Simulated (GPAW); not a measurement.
# PbO (Litharge) (P4/nmm) in GPAW: a series of runs, part 2 of 2

GPAW 26.7.0. The steps go on from the part before.

**5. Dielectric tensor, PBE**

run.py

```python
import numpy as np
from ase.dft.bandgap import bandgap
from ase.io import read, write
from gpaw import GPAW, PW
from gpaw.response.df import DielectricFunction

atoms = read('POSCAR')

calc = GPAW(mode=PW(550),
            xc='PBE',
            kpts={'size': (6, 6, 5), 'gamma': True},
            occupations={'name': 'fermi-dirac', 'width': 0.001},
            nbands=33,
            convergence={'density': 1e-06},
            maxiter=150,
            txt='gpaw.txt')
atoms.calc = calc
energy = atoms.get_potential_energy()
calc.write('gs.gpw')
write('result.traj', atoms)
print(f'Energy: {energy:.6f} eV')
print('Fermi level:', round(calc.get_fermi_level(), 4), 'eV')
print(f'Gap: {bandgap(calc)[0]:.4f} eV, direct: {bandgap(calc, direct=True)[0]:.4f} eV')

for size in [(6, 6, 5)]:
    name = 'x'.join(str(n) for n in size)
    dense = calc.fixed_density(kpts={'size': size, 'gamma': True},
                               nbands=66, convergence={'bands': 60, 'eigenstates': 1e-7},
                               update_fermi_level=True, txt=f'dense-{name}.txt')
    dense.write(f'{name}.gpw', mode='all')
    df = DielectricFunction(f'{name}.gpw', frequencies=np.array([0.0]), hilbert=False, eta=0.001,
                            ecut=80, nbands=60, intraband=False, txt=f'df-{name}.txt')
    for xc in ['RPA']:
        for direction in ['x', 'y', 'z', [0, 1, 1], [1, 0, 1], [1, 1, 0]]:
            e0, e = df.get_macroscopic_dielectric_constant(xc=xc, direction=direction)
            print(f'{name} {xc} {direction}: {e0:.4f} without, {e:.4f} with local fields')
```

POSCAR

```
PbO
1.0
    3.9900000000      0.0000000000      0.0000000000
    0.0000000000      3.9900000000      0.0000000000
    0.0000000000      0.0000000000      5.0100000000
Pb O
2 2
Direct
    0.5000000000      0.0000000000      0.7600000000
    0.0000000000      0.5000000000      0.2400000000
    0.5000000000      0.5000000000      0.0000000000
    0.0000000000      0.0000000000      0.0000000000
```

Potentials or basis: GPAW PAW data sets (gpaw-data 1.2.1), pw.

Launch:

```
$ OMP_NUM_THREADS=1 python run.py
```

gpaw.txt:

```text
__  _  _
 | _ |_)|_||  |
 |__||  | ||/\| - 26.7.0

Input parameters:
  mode=PW(ecut=550.0),
  convergence={'density': 1e-06},
  kpts=MonkhorstPack(size=(6, 6, 5), gamma=True),
  maxiter=150,
  nbands=33,
  occupations=Occupations(name='fermi-dirac', width=0.001),
  xc=XC(name='PBE')

Diagonalizing LCAO Hamiltonian
Converting LCAO to pw mode
   .---------.
  /|         |
 * |         |
 | |  Pb     |
 | |         |
 | |         |
 |Pb---------.
 |/    O    /
 O---------*

Atoms  # Å, Bohr magnetons
|   | symbol |        x |        y |        z |    initial magnetic moments |
|---|--------|----------|----------|----------|-----------------------------|
| 0 |     Pb | 1.995000 | 0.000000 | 3.807600 | ( 0.0000,  0.0000,  0.0000) |
| 1 |     Pb | 0.000000 | 1.995000 | 1.202400 | ( 0.0000,  0.0000,  0.0000) |
| 2 |      O | 1.995000 | 1.995000 | 0.000000 | ( 0.0000,  0.0000,  0.0000) |
| 3 |      O | 0.000000 | 0.000000 | 0.000000 | ( 0.0000,  0.0000,  0.0000) |

Unit cell  # Å
| periodic |        x |        y |        z |  lengths |    angles |
|----------|----------|----------|----------|----------|-----------|
|      yes | 3.990000 | 0.000000 | 0.000000 | 3.990000 | 90.000000 |
|      yes | 0.000000 | 3.990000 | 0.000000 | 3.990000 | 90.000000 |
|      yes | 0.000000 | 0.000000 | 5.010000 | 5.010000 | 90.000000 |

Number of symmetries: 8
Symmetry operations  # r_c * U_cc + t_c -> r_c
[... 121 lines left out ...]
  Trust region scale: 1.0
  Backstep threshold: 4.0
  History deletion threshold: 6.0
  Fourier metric: weight=20.0, sigma=0.015

occupation numbers:
  Fermi-Dirac:
    width: 0.0010  # eV

poisson solver:
  ecut: 4400.0  # eV

xc functional:
  name: PBE with 2 nearest neighbor stencil

convergence criteria:
- Maximum integral of absolute [dens]ity change: 1e-06 electrons / valence electron
- Maximum [total energy] change in last 3 cyles: 0.0005 eV / valence electron
- Maximum integral of absolute [eigenst]ate change: 4e-08 eV^2 / valence electron
maximum number of iterations: 150

SCF iterations
|iter     | |      energy | eigst |  dens |
|---------|-|-------------|-------|-------|
|iter:   1| |  -26.045631 | +0.04 |       |
|iter:   2| |  -24.694098 | -1.28 | -0.97 |
|iter:   3| |  -22.071503 | -0.67 | -1.03 |
|iter:   4| |  -22.038298 | -2.64 | -1.51 |
|iter:   5| |  -22.034875 | -2.61 | -1.72 |
|iter:   6| |  -22.034933c| -3.62 | -2.54 |
|iter:   7| |  -22.035159c| -4.72 | -2.95 |
|iter:   8| |  -22.035115c| -5.15 | -3.22 |
|iter:   9| |  -22.035109c| -6.29 | -3.73 |
|iter:  10| |  -22.035109c| -7.21 | -4.36 |
|iter:  11| |  -22.035109c| -7.45c| -4.72 |
|iter:  12| |  -22.035109c| -8.05c| -5.62 |
|iter:  13| |  -22.035109c| -8.63c| -6.35c|

Converged in 13 steps
Energy contributions relative to reference atoms: (reference = -1138630.631331)

Energy contributions:
  Kinetic:          41.043470
  Coulomb:         -39.593382
  Zero:             -0.046232
  External:          0.000000
  Xc:              -23.438966
  Entropy:          -0.000000
  Spinorbit:         0.000000
  ----------------------------
  Free energy:     -22.035109
  Extrapolated:    -22.035109

dipole moment: (-27.962905, -27.962905, -28.214938)  # |e|*Ang

Fermi level: 5.676
Eigenvalues  # (at kpt = [0.000, 0.000, 0.000])
| band index |      eig [eV] | occ [0-2] |
|------------|---------------|-----------|
|          0 |       -12.664 |     2.000 |
|        ... |               |           |
|         12 |        -1.458 |     2.000 |
|         13 |        -1.072 |     2.000 |
|         14 |         1.419 |     2.000 |
|         15 |         1.419 |     2.000 |
|         16 |         3.934 |     2.000 |
|         17 |         4.011 |     2.000 |
[... 8 lines left out ...]
|         26 |        13.085 |     0.000 |
|         27 |        13.669 |     0.000 |
|        ... |               |           |
|         32 |        21.771 |     0.000 |

Gap: 1.124 eV
Transition (v -> c):
  (s=0, k=0, n=19, [0.00, 0.00, 0.00]) -> (s=0, k=27, n=20, [0.50, 0.50, 0.00])
Direct/indirect transitions are different
Direct gap: 2.131 eV
Transition at: (s=0, k=27, n=19, [0.50, 0.50, 0.00])
# Writing to gs.gpw (mode='')
```

stdout:

```text
Energy: -22.035109 eV
Fermi level: 5.6763 eV
Gap: 1.1236 eV, direct: 2.1313 eV
6x6x5 RPA x: 7.1807 without, 6.4832 with local fields
6x6x5 RPA y: 7.1807 without, 6.4832 with local fields
6x6x5 RPA z: 6.5343 without, 5.9144 with local fields
6x6x5 RPA [0, 1, 1]: 6.8575 without, 6.1988 with local fields
6x6x5 RPA [1, 0, 1]: 6.8575 without, 6.1988 with local fields
6x6x5 RPA [1, 1, 0]: 7.1807 without, 6.4832 with local fields
```

What came out:

| Item | Value |
| --- | --- |
| Free energy | -22.0351 eV |
| Band gap on the k mesh | 1.12 eV, indirect (least direct gap 2.13 eV) |
| Electronic dielectric tensor (diagonal) | 6.48, 6.48, 5.91 |

Electronic dielectric tensor:
```
6.48 0.00 0.00
0.00 6.48 0.00
0.00 0.00 5.91
```

Caveat: the long-wavelength limit can be off by a per cent or two; spin-orbit coupling is left out, which as a rule narrows the gap of such compounds by several tenths of an eV; an odd mesh through Γ misses points on the zone boundary, where band edges often lie.

**6. For comparison**

An earlier run on the cell as given: functional PBEsol; potentials or basis PAW data sets generated in the run's folder for this functional; cutoff 800 eV; basis pw; k mesh 7 × 7 × 6; occupations fermi-dirac, width 0.05 eV; no spin polarisation.

* Pressure: -1.6 GPa
* Largest force: 0.395 eV/Å
* Band gap on the k mesh: 1.34 eV, indirect (least direct gap 2.27 eV)

**7. Overview**

```csv
task,level,potentials or basis,k mesh,cutoff (eV),smearing,band path,band points,response ecut,kernel,response k mesh,gap on the mesh (eV),pressure (GPa),largest force (eV/Å)
band structure,PBEsol,"PAW data sets generated in the run's folder for this functional, pw",5 × 5 × 4,800,fermi-dirac 0.05 eV,"GXMGZRAZ,XR,MA",80,-,-,-,-,-1.6,0.40
band structure,r2SCAN,"GPAW PAW data sets (gpaw-data 1.2.1), pw",5 × 5 × 4,800,fermi-dirac 0.05 eV,"GXMGZRAZ,XR,MA",80,-,-,-,-,-0.7,0.41
single point,TB-mBJ,"GPAW PAW data sets for LDA (gpaw-data 1.2.1), pw",6 × 6 × 4,800,fermi-dirac 0.05 eV,-,-,-,-,-,1.63,-,-
dielectric tensor,PBE,"GPAW PAW data sets (gpaw-data 1.2.1), pw",6 × 6 × 5,550,fermi-dirac 0.001 eV,-,-,80 eV,RPA,6 × 6 × 5,1.12,-,-
single point,PBEsol,"PAW data sets generated in the run's folder for this functional, pw",7 × 7 × 6,800,fermi-dirac 0.05 eV,-,-,-,-,-,1.34,-1.6,0.40
```

Alike in all rows: no spin polarisation; cell as given.

Caveats: spin-orbit coupling is left out, which as a rule narrows the gap of such compounds by several tenths of an eV (some runs); spin-orbit coupling is left out, which moves the levels of the heavy elements (some runs); the PAW data sets were made with another functional, which shifts forces and pressure a little (some runs); an odd mesh through Γ misses points on the zone boundary, where band edges often lie (some runs); a model potential gives levels but no total energy (some runs); the long-wavelength limit can be off by a per cent or two (some runs).

Total energies depend on the potentials used, so only differences within one code and one set of settings carry meaning.
